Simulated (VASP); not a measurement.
Wanted: an ASE script for a VASP 6.6.1 run.

* Task: single point
* Functional: LDA
* Potentials or basis: VASP PAW LDA potentials, release 64 (Tl_d, Br)
* Cutoff: 520 eV
* k mesh: 7 × 7 × 7
* Occupations: gaussian, width 0.05 eV
* Spin: no spin polarisation
* Further INCAR settings: ALGO = Fast; EDIFF = 1.00e-06

The structure of TlBr lies in POSCAR:

```
TlBr
1.0
    0.0000000000      3.3420417635      3.3420417635
    3.3420417635      0.0000000000      3.3420417635
    3.3420417635      3.3420417635      0.0000000000
Tl Br
1 1
Direct
    0.0000000000      0.0000000000      0.0000000000
    0.5000000000      0.5000000000      0.5000000000
```

The cell comes from a database or a generator and needn't be the stable form of this composition.

One way to write it, as run:

run.py

```python
from ase.calculators.vasp import Vasp
from ase.dft.bandgap import bandgap
from ase.io import read

atoms = read('POSCAR')
calc = Vasp(
    directory='calc',
    xc='lda',
    pp='LDA',
    setups='materialsproject',
    prec='Accurate',
    encut=520,
    ediff=1e-06,
    ismear=0,
    sigma=0.05,
    lreal=False,
    lasph=True,
    nelm=60,
    algo='Fast',
    isif=2,
    lwave=False,
    lcharg=False,
    kpts=[7, 7, 7],
    gamma=True,
)
atoms.calc = calc

print('energy (eV):', atoms.get_potential_energy())
print('free energy (eV):', atoms.get_potential_energy(force_consistent=True))
print('forces (eV/A):')
print(atoms.get_forces())
print('stress (eV/A^3, Voigt):', atoms.get_stress())
print('Fermi level (eV):', calc.get_fermi_level())
gap, top, bottom = bandgap(calc)
print('band gap (eV):', gap, 'from (spin, k, band)', top, 'to', bottom)
```

Potentials or basis: VASP PAW LDA potentials, release 64 (Tl_d, Br).

The run is started by

```bash
$ python run.py
```

Results of the run:

```yaml
Pressure: -2.3 GPa
Band_gap_on_the_k_mesh: 2.20 eV, direct
```

Caveat: spin-orbit coupling is left out, which as a rule narrows the gap of such compounds by several tenths of an eV; an odd mesh through Γ misses points on the zone boundary, where band edges often lie.

It took 25 s on 1 thread of Intel(R) Xeon(R) Platinum 8375C CPU @ 2.90GHz (Ice Lake), with other jobs on the host, peak memory 0.18 GiB.
